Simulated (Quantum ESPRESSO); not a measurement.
# ZrSeS (P3m1) in Quantum ESPRESSO: reference runs

Aim: a first look at ZrSeS with PBE, on the cell as given and on a disturbed one.

Everything below comes from runs of Quantum ESPRESSO 7.5. Logs are shortened: lines on timing, memory, paths and dates and some standing lists are left out, and cuts for length are marked.

### 1 The crystal as given

It takes space group P3m1 (No. 156, trigonal). The conventional cell has a = 3.750 Å, b = 3.750 Å, c = 6.235 Å, α = 90.00°, β = 90.00°, γ = 120.00°. Zr (site symmetry 3m) has 3 S at 2.57 Å and 3 Se at 2.70 Å as nearest neighbours. Se (site symmetry 3m) is surrounded by 3 Zr at 2.70 Å. S (site symmetry 3m) has 3 Zr at 2.57 Å as nearest neighbours.

The cell comes from a database or a generator and needn't be the stable form of this composition.

### 2 Single point, PBE

pw.in reads:

```
&CONTROL
  calculation = 'scf'
  prefix = 'pwscf'
  outdir = './tmp'
  pseudo_dir = './pseudo'
  tprnfor = .true.
  tstress = .true.
  disk_io = 'nowf'
/
&SYSTEM
  ibrav = 0
  nat = 3
  ntyp = 3
  ecutwfc = 55
  ecutrho = 440
  nbnd = 19
  occupations = 'smearing'
  smearing = 'fd'
  degauss = 0.00367493
/
&ELECTRONS
  conv_thr = 6d-10
  electron_maxstep = 120
  mixing_beta = 0.5
/
ATOMIC_SPECIES
Zr    91.2240 Zr_pbe_v1.uspp.F.UPF
Se    78.9710 Se_pbe_v1.uspp.F.UPF
S     32.0600 s_pbe_v1.4.uspp.F.UPF
CELL_PARAMETERS angstrom
   3.7500238339    0.0000000000    0.0000000000
  -1.8750119169    3.2476159049    0.0000000000
   0.0000000000    0.0000000000    6.2348208942
ATOMIC_POSITIONS crystal
Zr     0.0000000000    0.0000000000    0.0125095500
Se     0.6666666667    0.3333333333    0.7533784300
S      0.3333333333    0.6666666667    0.2341120300
K_POINTS automatic
8 8 5 0 0 0
```

Potentials or basis: SSSP 1.3 efficiency PBE.

Command:

```console
OMP_NUM_THREADS=1 pw.x -in pw.in > pw.out
```

pw.out:

```text
This program is part of the open-source Quantum ESPRESSO suite
     for quantum simulation of materials; please cite
[... 9 lines left out ...]
     --------------------
     sticks:   dense  smooth     PW     G-vecs:    dense   smooth      PW
     Sum        1519     757    223                79765    28207    4417

     Using Slab Decomposition

     bravais-lattice index     =            0
     lattice parameter (alat)  =       7.0865  a.u.
     unit-cell volume          =     512.4120 (a.u.)^3
     number of atoms/cell      =            3
     number of atomic types    =            3
     number of electrons       =        24.00
     number of Kohn-Sham states=           19
     kinetic-energy cutoff     =      55.0000  Ry
     charge density cutoff     =     440.0000  Ry
     scf convergence threshold =      6.0E-10
     mixing beta               =       0.5000
     number of iterations used =            8  plain     mixing
     Exchange-correlation=  SLA  PW   PBX  PBC
                           (   1   4   3   4   0   0   0)

     celldm(1)=   7.086518  celldm(2)=   0.000000  celldm(3)=   0.000000
     celldm(4)=   0.000000  celldm(5)=   0.000000  celldm(6)=   0.000000

     crystal axes: (cart. coord. in units of alat)
               a(1) = (   1.000000   0.000000   0.000000 )
               a(2) = (  -0.500000   0.866025   0.000000 )
               a(3) = (   0.000000   0.000000   1.662608 )

     reciprocal axes: (cart. coord. in units 2 pi/alat)
               b(1) = (  1.000000  0.577350 -0.000000 )
               b(2) = (  0.000000  1.154701  0.000000 )
               b(3) = (  0.000000 -0.000000  0.601465 )

     PseudoPot. # 1 for Zr read from file:
     Zr_pbe_v1.uspp.F.UPF
     Pseudo is Ultrasoft + core correction, Zval = 12.0
     Generated by new atomic code, or converted to UPF format
     Using radial grid of  887 points,  6 beta functions with:
                l(1) =   0
                l(2) =   0
                l(3) =   1
                l(4) =   1
                l(5) =   2
                l(6) =   2
     Q(r) pseudized with  6 coefficients,  rinner =    1.200   1.200   1.200
                                                       1.200   1.200

     PseudoPot. # 2 for Se read from file:
     Se_pbe_v1.uspp.F.UPF
     Pseudo is Ultrasoft + core correction, Zval =  6.0
     Generated by new atomic code, or converted to UPF format
     Using radial grid of  877 points,  6 beta functions with:
                l(1) =   0
                l(2) =   0
                l(3) =   1
                l(4) =   1
                l(5) =   2
                l(6) =   2
     Q(r) pseudized with  8 coefficients,  rinner =    1.300   1.300   1.300
                                                       1.300   1.300

     PseudoPot. # 3 for S  read from file:
     s_pbe_v1.4.uspp.F.UPF
     Pseudo is Ultrasoft + core correction, Zval =  6.0
     Generated by new atomic code, or converted to UPF format
     Using radial grid of  907 points,  6 beta functions with:
                l(1) =   0
                l(2) =   0
                l(3) =   1
                l(4) =   1
                l(5) =   2
                l(6) =   2
     Q(r) pseudized with  8 coefficients,  rinner =    1.300   1.300   1.300
                                                       1.300   1.300

     atomic species   valence    mass     pseudopotential
     Zr               12.00    91.22400     Zr( 1.00)
     Se                6.00    78.97100     Se( 1.00)
     S                 6.00    32.06000     S ( 1.00)

      6 Sym. Ops. (no inversion) found

   Cartesian axes

     site n.     atom                  positions (alat units)
         1        Zr     tau(   1) = (   0.0000000   0.0000000   0.0207985  )
         2        Se     tau(   2) = (   0.5000000   0.2886751   1.2525733  )
         3        S      tau(   3) = (  -0.0000000   0.5773503   0.3892366  )

     number of k points=    40  Fermi-Dirac smearing, width (Ry)=  0.0037
                       cart. coord. in units 2pi/alat
        k(    1) = (   0.0000000   0.0000000   0.0000000), wk =   0.0062500
        k(    2) = (   0.0000000   0.0000000   0.1202929), wk =   0.0125000
        k(    3) = (   0.0000000   0.0000000   0.2405858), wk =   0.0125000
        k(    4) = (   0.0000000   0.1443376   0.0000000), wk =   0.0375000
        k(    5) = (   0.0000000   0.1443376   0.1202929), wk =   0.0375000
        k(    6) = (   0.0000000   0.1443376   0.2405858), wk =   0.0375000
[... 32 lines left out ...]
        k(   39) = (  -0.1250000  -0.5051815   0.1202929), wk =   0.0750000
        k(   40) = (  -0.1250000  -0.5051815   0.2405858), wk =   0.0750000

     Dense  grid:    79765 G-vectors     FFT dimensions: (  48,  48,  80)

     Smooth grid:    28207 G-vectors     FFT dimensions: (  36,  36,  60)

     Initial potential from superposition of free atoms

     starting charge      23.9977, renormalised to      24.0000

     negative rho (up, down):  6.033E-02 0.000E+00
     Starting wfcs are   21 randomized atomic wfcs

     Self-consistent Calculation

     iteration #  1     ecut=    55.00 Ry     beta= 0.50
     Davidson diagonalization with overlap
     ethr =  1.00E-02,  avg # of iterations =  4.0

     Threshold (ethr) on eigenvalues was too large:
     Diagonalizing with lowered threshold

     Davidson diagonalization with overlap
     ethr =  6.86E-04,  avg # of iterations =  1.1

     negative rho (up, down):  6.146E-02 0.000E+00

     total energy              =    -167.13256334 Ry
     estimated scf accuracy    <       0.16592699 Ry

     iteration #  2     ecut=    55.00 Ry     beta= 0.50
     Davidson diagonalization with overlap
     ethr =  6.91E-04,  avg # of iterations =  2.0

     negative rho (up, down):  6.186E-02 0.000E+00

     total energy              =    -167.15269121 Ry
     estimated scf accuracy    <       0.07761177 Ry

     iteration #  3     ecut=    55.00 Ry     beta= 0.50
     Davidson diagonalization with overlap
     ethr =  3.23E-04,  avg # of iterations =  2.2

     negative rho (up, down):  6.233E-02 0.000E+00

     total energy              =    -167.17214479 Ry
     estimated scf accuracy    <       0.02279900 Ry

     iteration #  4     ecut=    55.00 Ry     beta= 0.50
     Davidson diagonalization with overlap
     ethr =  9.50E-05,  avg # of iterations =  1.2
[... 46 lines left out ...]
     negative rho (up, down):  6.278E-02 0.000E+00

     total energy              =    -167.17529471 Ry
     estimated scf accuracy    <       0.00000001 Ry

     iteration # 10     ecut=    55.00 Ry     beta= 0.50
     Davidson diagonalization with overlap
     ethr =  4.35E-11,  avg # of iterations =  4.3

     negative rho (up, down):  6.278E-02 0.000E+00

     total energy              =    -167.17529472 Ry
     estimated scf accuracy    <          1.3E-09 Ry

     iteration # 11     ecut=    55.00 Ry     beta= 0.50
     Davidson diagonalization with overlap
     ethr =  5.46E-12,  avg # of iterations =  3.4

     negative rho (up, down):  6.278E-02 0.000E+00

     End of self-consistent calculation

          k = 0.0000 0.0000 0.0000 (  3549 PWs)   bands (ev):

   -42.6321 -20.6793 -20.5573 -20.5573  -6.2213  -4.9780   2.2571   3.7915
     3.7915   6.4656   6.6756   6.6756   7.9441   7.9441   8.6460  11.2983
    11.2983  11.6804  12.2362

          k = 0.0000 0.0000 0.1203 (  3538 PWs)   bands (ev):

   -42.6321 -20.6794 -20.5573 -20.5573  -6.1678  -5.0616   2.4875   3.7999
     3.7999   5.9269   6.6405   6.6405   7.9371   7.9371   8.8123  11.3914
    11.3914  12.0313  12.4768

          k = 0.0000 0.0000 0.2406 (  3550 PWs)   bands (ev):

   -42.6321 -20.6795 -20.5573 -20.5573  -6.0614  -5.2154   2.9932   3.8138
     3.8138   5.0648   6.5849   6.5849   7.9254   7.9254   8.9513  11.5489
    11.5489  12.3810  13.3537

          k = 0.0000 0.1443 0.0000 (  3531 PWs)   bands (ev):

   -42.6301 -20.6725 -20.5883 -20.5640  -6.0773  -4.9984   2.4590   3.6117
     3.8703   5.6447   6.2408   6.5161   8.0241   8.4338   8.8602  10.8601
    11.2436  12.4277  13.2904

          k = 0.0000 0.1443 0.1203 (  3543 PWs)   bands (ev):

   -42.6301 -20.6726 -20.5883 -20.5640  -6.0278  -5.0703   2.6337   3.6166
     3.8625   5.5444   6.1990   6.2653   8.0109   8.4288   9.0961  10.8500
    11.1823  12.7466  13.4992
[... 165 lines left out ...]
   -42.6251 -20.6652 -20.6531 -20.5800  -5.6540  -5.1159   3.1115   3.2829
     4.0382   4.3274   5.6722   5.8410   7.8121   9.0451   9.2417  11.1617
    11.4919  13.5329  14.7104

          k = 0.0000-0.2887 0.2406 (  3527 PWs)   bands (ev):

   -42.6251 -20.6652 -20.6532 -20.5800  -5.5673  -5.2151   2.9843   3.4243
     4.0192   4.4690   5.7030   5.7251   7.7650   9.0744   9.4242  10.8541
    11.3890  13.6692  14.5937

          k = 0.0000-0.4330 0.1203 (  3524 PWs)   bands (ev):

   -42.6201 -20.7355 -20.6388 -20.5960  -5.3166  -5.0788   2.6128   3.5277
     4.0543   4.1540   5.0881   5.5360   7.6004   9.3810   9.5772  11.6931
    12.0763  12.8656  14.4002

          k = 0.0000-0.4330 0.2406 (  3529 PWs)   bands (ev):

   -42.6201 -20.7354 -20.6388 -20.5960  -5.3388  -5.0501   2.5081   3.2903
     4.0070   4.4258   5.3872   5.6232   7.5219   9.4017   9.5879  11.4847
    11.8317  12.6856  13.8343

          k =-0.1250-0.3608 0.1203 (  3523 PWs)   bands (ev):

   -42.6216 -20.7030 -20.6444 -20.6022  -5.3890  -5.1206   3.0141   3.3726
     3.8210   4.2805   5.0572   5.5924   8.1694   8.8918   9.6534  10.9899
    11.7941  13.8538  15.1077

          k =-0.1250-0.3608 0.2406 (  3521 PWs)   bands (ev):

   -42.6216 -20.7030 -20.6444 -20.6022  -5.3328  -5.1781   2.8524   3.2503
     3.9848   4.4900   5.1078   5.6194   8.1097   8.8781   9.6789  11.0298
    11.3838  13.8834  14.6352

          k =-0.1250-0.5052 0.1203 (  3518 PWs)   bands (ev):

   -42.6181 -20.7483 -20.6324 -20.6195  -5.2432  -4.9795   2.4593   3.4548
     4.0346   4.3200   4.8832   5.1508   8.0130   9.3081   9.6547  11.2701
    12.1300  13.2821  14.4297

          k =-0.1250-0.5052 0.2406 (  3528 PWs)   bands (ev):

   -42.6181 -20.7482 -20.6324 -20.6195  -5.2773  -4.9390   2.4031   3.2769
     3.9985   4.3908   5.0693   5.3908   7.8789   9.3175   9.6332  11.2137
    12.2453  12.9371  13.8895

     the Fermi energy is     7.0140 ev

!    total energy              =    -167.17529472 Ry
     estimated scf accuracy    <          6.5E-11 Ry
     smearing contrib. (-TS)   =      -0.00000229 Ry
     internal energy E=F+TS    =    -167.17529243 Ry

     The total energy is F=E-TS. E is the sum of the following terms:
     one-electron contribution =     -55.55087810 Ry
     hartree contribution      =      35.54043176 Ry
     xc contribution           =     -55.93388898 Ry
     ewald contribution        =     -91.23095711 Ry

     convergence has been achieved in  11 iterations

     negative rho (up, down):  6.278E-02 0.000E+00

     Forces acting on atoms (cartesian axes, Ry/au):

     atom    1 type  1   force =     0.00000000    0.00000000    0.00446061
     atom    2 type  2   force =     0.00000000   -0.00000000   -0.00510011
     atom    3 type  3   force =     0.00000000    0.00000000    0.00063949

     Total force =     0.006806     Total SCF correction =     0.000014

     Computing stress (Cartesian axis) and pressure

     negative rho (up, down):  6.278E-02 0.000E+00
          total   stress  (Ry/bohr**3)                   (kbar)     P=        4.58
   0.00000536  -0.00000000   0.00000000            0.79       -0.00        0.00
  -0.00000000   0.00000536   0.00000000           -0.00        0.79        0.00
   0.00000000   0.00000000   0.00008266            0.00        0.00       12.16

=------------------------------------------------------------------------------=
   JOB DONE.
=------------------------------------------------------------------------------=
```

Wall time 86 s (1 thread of Arm Neoverse V1, shared host); peak memory 0.35 GiB.

What came out:

```yaml
Free_energy: -2274.5358 eV
Pressure: 0.5 GPa
Largest_force: 0.131 eV/Å
Band_gap_on_the_k_mesh: 0.71 eV, indirect (least direct gap 1.27 eV)
```

Forces in eV/Å, atoms in the order of the input:
```
Zr   0.000  0.000  0.115
Se   0.000  0.000 -0.131
S    0.000  0.000  0.016
```

Caveat: an odd mesh through Γ misses points on the zone boundary, where band edges often lie; this functional lacks dispersion, which binds the layers, so the pressure and a relaxed spacing across them are unreliable.

### 3 Single point, PBE (atoms moved at random, drawn with an rms of 0.05 Å)

pw.in, as its differences from that of step 2:

```diff
@@ -34,5 +34,5 @@
 ATOMIC_POSITIONS crystal
-Zr     0.0000000000    0.0000000000    0.0125095500
-Se     0.6666666667    0.3333333333    0.7533784300
-S      0.3333333333    0.6666666667    0.2341120300
+Zr    -0.0099910000   -0.0210950000    0.0150260000
+Se     0.6634430000    0.3359560000    0.7568670000
+S      0.3404700000    0.6631350000    0.2309750000
 K_POINTS automatic
```

Potentials or basis: SSSP 1.3 efficiency PBE.

Command:

```console
OMP_NUM_THREADS=1 pw.x -in pw.in > pw.out
```

Wall time 4.4 min (1 thread of Arm Neoverse V1, shared host); peak memory 0.47 GiB.

It converged, with:

```yaml
Free_energy: -2274.5163 eV
Pressure: 1.6 GPa
Largest_force: 0.426 eV/Å
Band_gap_on_the_k_mesh: 0.73 eV, indirect (least direct gap 1.28 eV)
```

Forces in eV/Å, atoms in the order of the input:
```
Zr   0.093  0.226 -0.061
Se   0.136 -0.146 -0.289
S   -0.228 -0.080  0.350
```

Stress tensor (GPa, compression positive):
```
 1.08  0.41 -1.09
 0.41  1.01  0.26
-1.09  0.26  2.64
```

Levels at points of the mesh, in eV from the valence-band top:
| k point | band 10 | band 11 | band 12 | band 13 | band 14 | band 15 |
| --- | --- | --- | --- | --- | --- | --- |
| (0.00, 0.00, 0.00) | -0.25 | -0.08 | 0.00 | 1.28 | 1.34 | 2.06 |
| (0.00, -0.50, 0.00) | -2.62 | -1.81 | -1.12 | 0.93 | 2.81 | 3.08 |
| (0.50, -0.50, 0.00) | -2.63 | -1.76 | -1.18 | 0.94 | 2.80 | 3.07 |
| (-0.50, 0.00, 0.00) | -2.56 | -1.85 | -1.19 | 0.88 | 2.79 | 3.03 |

Caveat: an odd mesh through Γ misses points on the zone boundary, where band edges often lie.
